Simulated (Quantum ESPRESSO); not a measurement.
Set up this calculation in Quantum ESPRESSO 7.5, as the native input.

```yaml
Task: phonon dispersion
Functional: PBEsol
Potentials_or_basis: GBRV 1.5 PBEsol
Cutoff: 612 eV
Density_cutoff: 4898 eV
k_mesh: 4 × 4 × 4, shifted
Occupations: fermi-dirac, width 0.05 eV
Spin: no spin polarisation
Mixing_beta: 0.5
Most_SCF_iterations: 120
SCF_threshold: 4e-10 Ry
q_mesh: 4 × 4 × 4
```

Crystal: TlCl.

```
Tl Cl
1.0
     3.83400    0.00000    0.00000
     0.00000    3.83400    0.00000
     0.00000    0.00000    3.83400
Tl Cl
1 1
Direct
  0.00000 0.00000 0.00000
  0.50000 0.50000 0.50000
```

The input as run:

pw.in

```
&CONTROL
  calculation = 'scf'
  prefix = 'pwscf'
  outdir = './tmp'
  pseudo_dir = './pseudo'
  tprnfor = .true.
  tstress = .true.
  disk_io = 'low'
/
&SYSTEM
  ibrav = 0
  nat = 2
  ntyp = 2
  ecutwfc = 45
  ecutrho = 360
  nbnd = 16
  occupations = 'smearing'
  smearing = 'fd'
  degauss = 0.00367493
/
&ELECTRONS
  conv_thr = 4d-10
  electron_maxstep = 120
  mixing_beta = 0.5
/
ATOMIC_SPECIES
Tl   204.3800 tl_pbesol_v1.2.uspp.F.UPF
Cl    35.4500 cl_pbesol_v1.4.uspp.F.UPF
CELL_PARAMETERS angstrom
   3.8340000000    0.0000000000    0.0000000000
   0.0000000000    3.8340000000    0.0000000000
   0.0000000000    0.0000000000    3.8340000000
ATOMIC_POSITIONS crystal
Tl     0.0000000000    0.0000000000    0.0000000000
Cl     0.5000000000    0.5000000000    0.5000000000
K_POINTS automatic
4 4 4 1 1 1
```

relax.in

```
&CONTROL
  calculation = 'vc-relax'
  prefix = 'pwscf'
  outdir = './tmp'
  pseudo_dir = './pseudo'
  tprnfor = .true.
  tstress = .true.
  disk_io = 'low'
  nstep = 40
  forc_conv_thr = 0.0001
  etot_conv_thr = 1d-06
/
&SYSTEM
  ibrav = 0
  nat = 2
  ntyp = 2
  ecutwfc = 45
  ecutrho = 360
  nbnd = 16
  occupations = 'smearing'
  smearing = 'fd'
  degauss = 0.00367493
/
&ELECTRONS
  conv_thr = 4d-10
  electron_maxstep = 120
  mixing_beta = 0.5
/
&IONS
  ion_dynamics = 'bfgs'
/
&CELL
  cell_dynamics = 'bfgs'
  press = 0
  press_conv_thr = 0.2
/
ATOMIC_SPECIES
Tl   204.3800 tl_pbesol_v1.2.uspp.F.UPF
Cl    35.4500 cl_pbesol_v1.4.uspp.F.UPF
CELL_PARAMETERS angstrom
   3.8340000000    0.0000000000    0.0000000000
   0.0000000000    3.8340000000    0.0000000000
   0.0000000000    0.0000000000    3.8340000000
ATOMIC_POSITIONS crystal
Tl     0.0000000000    0.0000000000    0.0000000000
Cl     0.5000000000    0.5000000000    0.5000000000
K_POINTS automatic
4 4 4 1 1 1
```

scf2.in

```
&CONTROL
  calculation = 'scf'
  prefix = 'pwscf'
  outdir = './tmp'
  pseudo_dir = './pseudo'
  tprnfor = .true.
  tstress = .true.
  disk_io = 'low'
/
&SYSTEM
  ibrav = 0
  nat = 2
  ntyp = 2
  ecutwfc = 45
  ecutrho = 360
  nbnd = 16
  occupations = 'fixed'
/
&ELECTRONS
  conv_thr = 1d-13
  electron_maxstep = 120
  mixing_beta = 0.5
  startingpot = 'file'
  startingwfc = 'file'
/
ATOMIC_SPECIES
Tl   204.3800 tl_pbesol_v1.2.uspp.F.UPF
Cl    35.4500 cl_pbesol_v1.4.uspp.F.UPF
CELL_PARAMETERS angstrom
   3.7659038524    0.0000000000    0.0000000000
   0.0000000000    3.7659038524    0.0000000000
   0.0000000000    0.0000000000    3.7659038524
ATOMIC_POSITIONS crystal
Tl     0.0000000000    0.0000000000    0.0000000000
Cl     0.5000000000    0.5000000000    0.5000000000
K_POINTS automatic
4 4 4 1 1 1
```

ph.in

```
phonon_bands of TlCl
&INPUTPH
  prefix = 'pwscf'
  outdir = './tmp'
  tr2_ph = 1d-16
  fildyn = 'dyn'
  niter_ph = 60
  alpha_mix(1) = 0.7
  epsil = .true.
  ldisp = .true.
  nq1 = 4
  nq2 = 4
  nq3 = 4
/
```

q2r.in

```
&INPUT
  fildyn = 'dyn'
  zasr = 'crystal'
  flfrc = 'fc'
/
```

matdyn.in

```
&INPUT
  asr = 'crystal'
  flfrc = 'fc'
  flfrq = 'freq'
  q_in_cryst_coord = .true.
  flvec = ' '
/
80
 0.0000000000  0.0000000000  0.0000000000
 0.0000000000  0.0500000000  0.0000000000
 0.0000000000  0.1000000000  0.0000000000
 0.0000000000  0.1500000000  0.0000000000
 0.0000000000  0.2000000000  0.0000000000
 0.0000000000  0.2500000000  0.0000000000
 0.0000000000  0.3000000000  0.0000000000
 0.0000000000  0.3500000000  0.0000000000
 0.0000000000  0.4000000000  0.0000000000
 0.0000000000  0.4500000000  0.0000000000
 0.0000000000  0.5000000000  0.0000000000
 0.0500000000  0.5000000000  0.0000000000
 0.1000000000  0.5000000000  0.0000000000
 0.1500000000  0.5000000000  0.0000000000
 0.2000000000  0.5000000000  0.0000000000
 0.2500000000  0.5000000000  0.0000000000
 0.3000000000  0.5000000000  0.0000000000
 0.3500000000  0.5000000000  0.0000000000
 0.4000000000  0.5000000000  0.0000000000
 0.4500000000  0.5000000000  0.0000000000
 0.5000000000  0.5000000000  0.0000000000
 0.4642857143  0.4642857143  0.0000000000
 0.4285714286  0.4285714286  0.0000000000
 0.3928571429  0.3928571429  0.0000000000
 0.3571428571  0.3571428571  0.0000000000
 0.3214285714  0.3214285714  0.0000000000
 0.2857142857  0.2857142857  0.0000000000
 0.2500000000  0.2500000000  0.0000000000
 0.2142857143  0.2142857143  0.0000000000
 0.1785714286  0.1785714286  0.0000000000
 0.1428571429  0.1428571429  0.0000000000
 0.1071428571  0.1071428571  0.0000000000
 0.0714285714  0.0714285714  0.0000000000
 0.0357142857  0.0357142857  0.0000000000
 0.0000000000  0.0000000000  0.0000000000
 0.0277777778  0.0277777778  0.0277777778
 0.0555555556  0.0555555556  0.0555555556
 0.0833333333  0.0833333333  0.0833333333
 0.1111111111  0.1111111111  0.1111111111
 0.1388888889  0.1388888889  0.1388888889
 0.1666666667  0.1666666667  0.1666666667
 0.1944444444  0.1944444444  0.1944444444
 0.2222222222  0.2222222222  0.2222222222
 0.2500000000  0.2500000000  0.2500000000
 0.2777777778  0.2777777778  0.2777777778
 0.3055555556  0.3055555556  0.3055555556
 0.3333333333  0.3333333333  0.3333333333
 0.3611111111  0.3611111111  0.3611111111
 0.3888888889  0.3888888889  0.3888888889
 0.4166666667  0.4166666667  0.4166666667
 0.4444444444  0.4444444444  0.4444444444
 0.4722222222  0.4722222222  0.4722222222
 0.5000000000  0.5000000000  0.5000000000
 0.4666666667  0.5000000000  0.4666666667
 0.4333333333  0.5000000000  0.4333333333
 0.4000000000  0.5000000000  0.4000000000
 0.3666666667  0.5000000000  0.3666666667
 0.3333333333  0.5000000000  0.3333333333
 0.3000000000  0.5000000000  0.3000000000
 0.2666666667  0.5000000000  0.2666666667
 0.2333333333  0.5000000000  0.2333333333
 0.2000000000  0.5000000000  0.2000000000
 0.1666666667  0.5000000000  0.1666666667
 0.1333333333  0.5000000000  0.1333333333
 0.1000000000  0.5000000000  0.1000000000
 0.0666666667  0.5000000000  0.0666666667
 0.0333333333  0.5000000000  0.0333333333
 0.0000000000  0.5000000000  0.0000000000
 0.5000000000  0.5000000000  0.0000000000
 0.5000000000  0.5000000000  0.0454545455
 0.5000000000  0.5000000000  0.0909090909
 0.5000000000  0.5000000000  0.1363636364
 0.5000000000  0.5000000000  0.1818181818
 0.5000000000  0.5000000000  0.2272727273
 0.5000000000  0.5000000000  0.2727272727
 0.5000000000  0.5000000000  0.3181818182
 0.5000000000  0.5000000000  0.3636363636
 0.5000000000  0.5000000000  0.4090909091
 0.5000000000  0.5000000000  0.4545454545
 0.5000000000  0.5000000000  0.5000000000
```

matdyn_dos.in

```
&INPUT
  asr = 'crystal'
  flfrc = 'fc'
  dos = .true.
  fldos = 'phdos'
  nk1 = 8
  nk2 = 8
  nk3 = 8
  deltaE = 1
  flvec = ' '
  flfrq = ' '
/
```

Potentials or basis: GBRV 1.5 PBEsol.

Launch:

```bash
$ OMP_NUM_THREADS=1 pw.x -in pw.in > pw.out
$ OMP_NUM_THREADS=1 pw.x -in relax.in > relax.out
$ OMP_NUM_THREADS=1 pw.x -in scf2.in > scf2.out
$ OMP_NUM_THREADS=1 ph.x -in ph.in > ph.out
$ OMP_NUM_THREADS=1 q2r.x -in q2r.in > q2r.out
$ OMP_NUM_THREADS=1 matdyn.x -in matdyn.in > matdyn.out
$ OMP_NUM_THREADS=1 matdyn.x -in matdyn_dos.in > matdyn_dos.out
```

Results of the run:

```
Relaxed volume                                     : 26.70 Å³/atom
Relaxed cell                                       : a = 3.766 Å, b = 3.766 Å, c = 3.766 Å, α = 90.00°, β = 90.00°, γ = 90.00°
Space group after relaxing (to 0.05 Å)             : Pm-3m (No. 221)
Pressure after relaxing                            : -0.1 GPa
Electronic dielectric tensor (diagonal)            : 5.73
Born charges (mean of the diagonal)                : Tl +2.11; Cl -2.10 e
Highest phonon frequency, LO-TO splitting left out : 167 cm⁻¹
Zero-point energy                                  : 0.013 eV/atom
```

Run time: 15 min on 1 thread of Arm Neoverse V1, with other jobs on the host, peak memory 0.18 GiB.
